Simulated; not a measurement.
## CrBr2: the effect of Hubbard term

CrBr2:

```xyz
3
Lattice="3.7447 -1.8311 0.0000 3.7447 1.8311 0.0000 -0.7268 0.0000 6.4659" Properties=species:S:1:pos:R:3 pbc="T T T"
Br    2.0956    0.0000    4.9579
Br    4.6669    0.0000    1.5080
Cr    0.0000    0.0000    0.0000
```

The cell is a database's computed one.

Alike in all runs:

| Quantity | Value |
| --- | --- |
| Program | unnamed code |
| Task | density of states |
| Functional | PBEsol |
| Potentials or basis | all-electron LAPW, scalar-relativistic |
| Cutoff | 250 eV (chosen from the basis error) |
| Basis error allowed | 0.002 eV/atom |
| k mesh | 8 × 8 × 4 |
| Occupations | fermi-dirac, width 0.05 eV |
| Spin | collinear spin, ferromagnetic start |
| Starting moments | [0.0, 0.0, 3.0] μB |

```tsv
Hubbard term	gap on the mesh (eV)	pressure (GPa)	largest force (eV/Å)
none	0.43	-2.4	0.40
Cr d U = 2 eV	1.19	-1.5	0.23
Cr d U = 4 eV	1.71	-0.6	0.09
Cr d U = 6 eV	?	?	?
Cr d U = 8 eV	2.46	1.0	0.30
```

What does the run with Hubbard term Cr d U = 6 eV give?

gap on the mesh 2.10 eV; pressure 0.2 GPa; largest force 0.15 eV/Å.

Worked out: A parabola through the other rows of the gap on the mesh, of slope 0.181 eV per eV there, gives 2.17 eV, against the run's 2.10. A straight line through the other rows of the pressure, of slope 0.424 GPa per eV, gives 0.2 GPa, against the run's 0.2. A parabola through the other rows of the largest force, of slope 0.0461 eV/Å per eV there, gives 0.14 eV/Å, against the run's 0.15.

Caveats: this functional lacks dispersion, which binds the layers, so the pressure and a relaxed spacing across them are unreliable; the density of states is complete only up to the lowest level of the last band computed; the magnetic state may not be the lowest (some runs); U is the effective U less J, on atomic orbitals that reach past the spheres (some runs).

A k mesh can miss the band edges.

Run times: 5 timed runs behind this (inputs of 3 atoms) needed 39 s to 2.8 min of wall time each (median 80 s), on 4 threads of Arm Neoverse V1. Launch command: `dft run input.yaml --threads 4 --pin off --max-ram 12288MiB --backend cpu --events-out ev --progress --plain --runs-dir out`. The hosts were shared, and the program was a development build.
